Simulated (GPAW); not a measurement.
Runs of GPAW 26.7.0 on As. Symmetry: Pm-3m, No. 221, cubic system. Conventional cell: a = 2.704 Å, b = 2.704 Å, c = 2.704 Å, α = 90.00°, β = 90.00°, γ = 90.00°. As (site symmetry m-3m) is surrounded by 6 As at 2.70 Å. This isn't the form of As at room conditions, which is rhombohedral.

```tsv
task	level	potentials or basis	cell	k mesh	cutoff (eV)	maxiter	optimizer	fmax	max steps	convergence	gap on the mesh (eV)	pressure (GPa)	relaxed volume (Å³/atom)
relaxation of cell and atoms	PBEsol+D4	PAW data sets generated in the run's folder for this functional, pw	relaxed	10 × 10 × 10	600	150	BFGS	0.02 eV/Å	60	density=1e-05 forces=0.0001	none	0.1	(b)
relaxation of cell and atoms	PBEsol+D3(BJ)	PAW data sets generated in the run's folder for this functional, pw	relaxed	10 × 10 × 10	600	150	BFGS	0.02 eV/Å	60	density=1e-05 forces=0.0001	none	0.0	18.73
single point	r2SCAN	GPAW PAW data sets (gpaw-data 1.2.1), pw	as given	8 × 8 × 8	450	120	-	-	-	default	none	1.3	-
relaxation of cell and atoms	PBEsol+D3(BJ)+ATM	PAW data sets generated in the run's folder for this functional, pw	relaxed	10 × 10 × 10	600	150	BFGS	0.02 eV/Å	60	density=1e-05 forces=0.0001	none	0.2	18.79
relaxation of cell and atoms	PBEsol	PAW data sets generated in the run's folder for this functional, pw	relaxed	10 × 10 × 10	600	150	BFGS	0.02 eV/Å	60	density=1e-05 forces=0.0001	none	0.0	19.43
relaxation of cell and atoms	PBEsol+D3	PAW data sets generated in the run's folder for this functional, pw	relaxed	10 × 10 × 10	600	150	BFGS	0.02 eV/Å	60	density=1e-05 forces=0.0001	none	0.1	(a)
```

Alike in all rows: no spin polarisation; smearing fermi-dirac 0.05 eV.

Question: Estimate the missing entries.

Answer: (a) 19.16; (b) 18.96.

Caveats: the real-space grid changes only in steps as the cell moves (some runs); pairwise dispersion overbinds metals, which lowers pressure and volume (some runs); the cutoff is short for stress and forces, so pressures can be off by a GPa or more (some runs); the PAW data sets were made with another functional, which shifts forces and pressure a little (some runs).

A k mesh can miss the band edges, and the runs leave out spin-orbit coupling on As.

A gap of «none» marks a metal or a gap under the smearing width.

Cost: 6 timed runs behind this took 11 to 15 s of wall time each (median 12 s), on one thread of Arm Neoverse V2 or Intel Xeon Platinum 8259CL (Skylake/Cascade Lake). Among them: r2SCAN single point, 11 s; PBEsol cell relaxation, 11 s; PBEsol+D3 cell relaxation, 11 s; PBEsol+D4 cell relaxation, 13 s; PBEsol+D3(BJ) cell relaxation, 15 s. The times give a sense of scale, and aren't a controlled comparison. The hosts were shared with other jobs.
